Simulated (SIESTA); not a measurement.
Wanted: the native input for a SIESTA 5.4.2 run.

```yaml
Task: band structure
Functional: vdW-DF-cx
Potentials_or_basis: PseudoDojo 0.4 standard (PBE files)
Basis: DZP (energy shift 0.003 Ry; two zetas on semicore shells; d shell added on Sr)
Grid_cutoff: 800 Ry
Energy_shift: 0.003 Ry
k_mesh: 7 × 7 × 7
Occupations: fermi-dirac, width 0.05 eV
Spin: no spin polarisation
```

SrNbO3:

```
CELL_PARAMETERS angstrom
4.06969 0.00000 0.00000
0.00000 4.06969 0.00000
0.00000 0.00000 4.06969
ATOMIC_POSITIONS crystal
Nb 0.00000 0.00000 0.00000
Sr 0.50000 0.50000 0.50000
O 0.50000 0.00000 0.00000
O 0.00000 0.00000 0.50000
O 0.00000 0.50000 0.00000
```

The cell comes from a database or a generator and needn't be the stable form of this composition.

These files were run (other wordings do the same):

SrNbO3.fdf

```
SystemName                      SrNbO3
SystemLabel                     SrNbO3
NumberOfSpecies                 3
NumberOfAtoms                   5
%block ChemicalSpeciesLabel
  1  41 Nb
  2  38 Sr
  3   8 O
%endblock ChemicalSpeciesLabel

LatticeConstant                 1.0 Ang
%block LatticeVectors
     4.0696897567     0.0000000000     0.0000000000
     0.0000000000     4.0696897567     0.0000000000
     0.0000000000     0.0000000000     4.0696897567
%endblock LatticeVectors
AtomicCoordinatesFormat         Fractional
%block AtomicCoordinatesAndAtomicSpecies
     0.0000000000     0.0000000000     0.0000000000  1  Nb
     0.5000000000     0.5000000000     0.5000000000  2  Sr
     0.5000000000     0.0000000000     0.0000000000  3  O
     0.0000000000     0.0000000000     0.5000000000  3  O
     0.0000000000     0.5000000000     0.0000000000  3  O
%endblock AtomicCoordinatesAndAtomicSpecies

%block kgrid.MonkhorstPack
    7   0   0  0.0
    0   7   0  0.0
    0   0   7  0.0
%endblock kgrid.MonkhorstPack
XC.Functional                   VDW
XC.Authors                      BH
PAO.BasisSize                   DZP
PAO.EnergyShift                 0.003 Ry
Mesh.Cutoff                     800 Ry
OccupationFunction              FD
ElectronicTemperature           0.05 eV
MaxSCFIterations                120
SCF.MustConverge                false
SCF.Mixer.Method                Pulay
SCF.Mixer.Weight                0.25
SCF.Mixer.History               8
SCF.DM.Tolerance                5.0e-05
SCF.H.Tolerance                 1.0e-03 eV
WriteForces                     true
Charge.Mulliken                 end
BandLinesScale                  ReciprocalLatticeVectors
%block BandLines
    1    0.000000   0.000000   0.000000  \Gamma
   11    0.000000   0.500000   0.000000  X
   11    0.500000   0.500000   0.000000  M
   15    0.000000   0.000000   0.000000  \Gamma
   18    0.500000   0.500000   0.500000  R
   15    0.000000   0.500000   0.000000  X
    1    0.500000   0.500000   0.000000  M
   11    0.500000   0.500000   0.500000  R
%endblock BandLines
%block PAO.Basis
  Nb 5
  n=4 0 2
    3.373 0.000
  n=5 0 2
    9.279 0.000
  n=4 1 2
    3.913 0.000
  n=5 1 1
    9.279
  n=4 2 2
    7.341 0.000
  Sr 5
  n=4 0 2
    3.897 0.000
  n=5 0 2
    9.500 0.000
  n=4 1 2
    4.631 0.000
  n=5 1 1
    9.500
  n=4 2 1
    7.000
%endblock PAO.Basis
```

Potentials or basis: PseudoDojo 0.4 standard (PBE files), DZP (energy shift 0.003 Ry; two zetas on semicore shells; d shell added on Sr).

Command:

```sh
$ siesta < SrNbO3.fdf > SrNbO3.out 2>&1
```

It gave:

The pressure is -2.1 GPa and the band gap on the k mesh is none (metal or under the smearing width).

Caveat: the potentials were made for another functional, which shifts forces and pressure; the basis of atomic orbitals isn't converged, which shifts pressures, moduli and gaps; an odd number of electrons without spin polarisation forces a metal; a magnetic or distorted state may lie lower.

It took 9.4 min on 1 thread of Intel(R) Xeon(R) Processor @ 2.50GHz (Skylake/Cascade Lake), on a shared host, peak memory 0.67 GiB.
